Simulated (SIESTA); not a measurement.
The system is LaN.

```
La N
1.0
     4.45848    0.00000    0.00000
     0.00000    4.45848    0.00000
     0.00000    0.00000    3.75611
La N
2 2
Direct
  0.00000 0.50000 0.73851
  0.50000 0.00000 0.26149
  0.00000 0.00000 0.00000
  0.50000 0.50000 0.00000
```

The cell comes from a database or a generator and needn't be the stable form of this composition.

Program: SIESTA 5.4.2. Alike in all runs: task band structure; no spin polarisation; cell as given; k mesh 6 × 6 × 7; smearing fermi-dirac 0.05 eV; grid cutoff 800 Ry; energy shift 0.003 Ry.

Q: Order these runs on this cell by their pressure, lowest first.
A. level BLYP; potentials or basis PseudoDojo 0.4 standard (PBE files), DZP (energy shift 0.003 Ry; two zetas on semicore shells)
B. level PBEsol; potentials or basis PseudoDojo 0.4 standard (PBEsol files), DZP (energy shift 0.003 Ry; two zetas on semicore shells)
C. level LDA; potentials or basis PseudoDojo 0.4 standard (PBE and LDA files), DZP (energy shift 0.003 Ry; two zetas on semicore shells)

A: C (1.4 GPa), B (3.7 GPa), A (13.3 GPa).

Caveats: the basis of atomic orbitals isn't converged, which shifts pressures, moduli and gaps; the potentials were made for another functional, which shifts forces and pressure (some runs).

Not every run made on this cell is shown here.

Wall time of the runs with 4 atoms in the input: LDA band structure, 2.5 min on one thread of Arm Neoverse V1; BLYP band structure, 6.1 min on one thread of Intel Xeon at 2.5 GHz (Skylake/Cascade Lake); PBEsol band structure, 6.6 min on one thread of Intel Xeon at 2.5 GHz (Skylake/Cascade Lake). The times give a sense of scale, and aren't a controlled comparison. The hosts were shared, so the times are rough.
